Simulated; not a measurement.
YPt2: a fit and a missing row

YPt2, Fd-3m, a = 7.695 Å. The structure is a COD entry; whether it is the stable form wasn't checked. The program: PBE, PAW, 420 eV, Γ-centred 8×8×8 mesh on 6 atoms, Gaussian smearing 0.10 eV; no spin polarisation. Symmetry fixes shape and atoms, so the cell is only scaled; pressure is positive in compression.

| V (Å³/atom) | P (GPa) |
| --- | --- |
| 16.709 | 28.38 |
| 17.278 | 19.29 |
| 17.848 | 11.68 |
| 18.417 | 5.31 |
| 18.987 | -0.03 |
| 19.557 | -4.49 |
| 20.126 | -8.22 |
| 20.886 | ? |

Take V0 = 18.987 Å³/atom, count pressures from its P0 = -0.03 GPa, fit the third-order Birch–Murnaghan form to the other rows, and predict the missing pressure.

With the Eulerian strain f = ½[(V0/V)^(2/3) − 1] and y = (P − P0)/[3f(1 + 2f)^(5/2)], the form is the line y = B0 + 1.5 B0 (B0′ − 4) f. Rows (f, y): 0.04447, 172.1; 0.03245, 169.6; 0.02105, 167.3; 0.01026, 164.9; -0.00976, 160.0; -0.01905, 157.9. Means f = 0.01324, y = 165.30; Σ(Δf)² = 0.002986, ΣΔfΔy = 0.6726; the slope is their ratio. y = 162.3 + 225.3 f GPa, so B0 = 162.3 GPa and B0′ = 4 + 2 × (225.3)/(3 × 162.3) = 4.93. At V = 20.886, f = -0.03079, y = 155.36 and P = -12.27 GPa. The run gave -12.25 GPa, so the fit is 0.02 GPa too low, within twice the rms miss on the fitted rows (0.02 GPa). The form still works here, 22 % of the fitted range beyond its end.

Spin–orbit coupling is left out, which can shift energies with elements as heavy as these.

Cost: 8 runs of about 1.5 core-minutes in all, on Intel Xeon Platinum 8488C (Sapphire Rapids) (shared hosts).